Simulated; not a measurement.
The system is ZrPbO3.

```
CELL_PARAMETERS angstrom
4.20893 0.00000 0.00000
0.00000 4.20893 0.00000
0.00000 0.00000 4.20893
ATOMIC_POSITIONS crystal
Pb 0.50000 0.50000 0.50000
Zr 0.00000 0.00000 0.00000
O 0.00000 0.50000 0.00000
O 0.00000 0.00000 0.50000
O 0.50000 0.00000 0.00000
```

The cell is a database's computed one.

Base run:

```yaml
Program: an electronic-structure code
Functional: PBEsol
Potentials_or_basis: built-in PAW
Cutoff: "420 eV (not typed: the program's choice for these potentials)"
k_mesh: 6 × 6 × 6
Occupations: fermi-dirac, width 0.05 eV
Spin: spin-orbit coupling, no magnetisation
```

Its results: band gap on the k mesh 1.88 eV, indirect (least direct gap 1.99 eV).

Q: The run is repeated on the same cell with these changes: occupations from fermi-dirac, width 0.05 eV to fixed; spin from spin-orbit coupling, no magnetisation to no spin polarisation; potential files from those of the base run to others of the same set. What comes out?

A: Band gap on the k mesh 2.19 eV, indirect (least direct gap 2.34 eV).

Caveats: spin-orbit coupling is left out, which as a rule narrows the gap of such compounds by several tenths of an eV (some runs).

Run times: of two timed runs behind this (inputs of 5 atoms), the shorter needed 27 s of wall time and the longer 33 s, on 2 threads of Arm Neoverse V2. Among them: PBEsol band structure with spin-orbit coupling, 33 s. The hosts were shared with other jobs. The program was a development build.
